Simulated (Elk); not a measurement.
## GaP and the effect of the functional

```xyz
2
Lattice="0.0000 2.7252 2.7252 2.7252 0.0000 2.7252 2.7252 2.7252 0.0000" Properties=species:S:1:pos:R:3 pbc="T T T"
Ga    0.0000    0.0000    0.0000
P     4.0879    4.0879    4.0879
```

Kept alike: task band structure; k mesh 8 × 8 × 8; occupations fermi-dirac, width 0.05 eV; no spin polarisation. Program: Elk, all-electron APW+lo. The mesh is that of the run's cell of 2 atoms. No spin-orbit coupling.

| functional | band gap (eV) |
| --- | --- |
| LDA | 1.441 |
| PBE | 1.593 |
| PBEsol | 1.467 |

Gaps are the smaller of the mesh's and the band path's.

The band gap runs from 1.441 (LDA) to 1.593 eV (PBE). From PBE: LDA -0.152; PBEsol -0.126. Measured: 2.34 eV at 10 K (arxiv:1810.01194); nearest PBE, 0.747 eV off. Semilocal gaps fall short of quasiparticle gaps.

Timing: 3 timed runs behind this (inputs of 2 atoms) needed 20 to 22 s of wall time each, on 2 threads of Intel Xeon Platinum 8488C (Sapphire Rapids). The hosts were shared with other jobs, which can slow a run.
